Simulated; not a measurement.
Sb:

```
CELL_PARAMETERS angstrom
3.16000 0.00000 0.00000
0.00000 3.16000 0.00000
0.00000 0.00000 3.16000
ATOMIC_POSITIONS crystal
Sb 0.00000 0.00000 0.00000
```

This isn't the form of Sb at room conditions, which is rhombohedral.

Base run:

| Quantity | Value |
| --- | --- |
| Program | unnamed code |
| Functional | r2SCAN |
| Potentials or basis | all-electron LAPW, scalar-relativistic |
| Cutoff | 184 eV |
| Density cutoff | 737 eV |
| Basis error allowed | 0.001 eV/atom |
| k mesh | 8 × 8 × 8 |
| Occupations | fermi-dirac, width 0.05 eV |
| Spin | no spin polarisation |

Its results: pressure -3.3 GPa.

After a change of settings the same cell gave: pressure -5.7 GPa. Which change was it?
A. functional from r2SCAN to PBEsol; potentials or basis from all-electron LAPW, scalar-relativistic to all-electron LAPW, non-relativistic
B. functional from r2SCAN to LDA
C. functional from r2SCAN to PBEsol; potentials or basis from all-electron LAPW, scalar-relativistic to all-electron LAPW, inner shells corrected to Dirac's equation
D. functional from r2SCAN to PBEsol; potentials or basis from all-electron LAPW, scalar-relativistic to all-electron PAW datasets made for the crystal

B.

Not every run made on this cell is shown here.

Wall time of the runs: LDA single point, 2.8 s; LDA band structure, 3.9 s; PBEsol band structure (4 runs), 3.7 to 4.8 s each; r2SCAN band structure, 6.5 s. They ran on one thread of various Arm Neoverse and Intel Xeon processors. Each time covers all that its run computed. The hosts were shared, and the program was a development build.
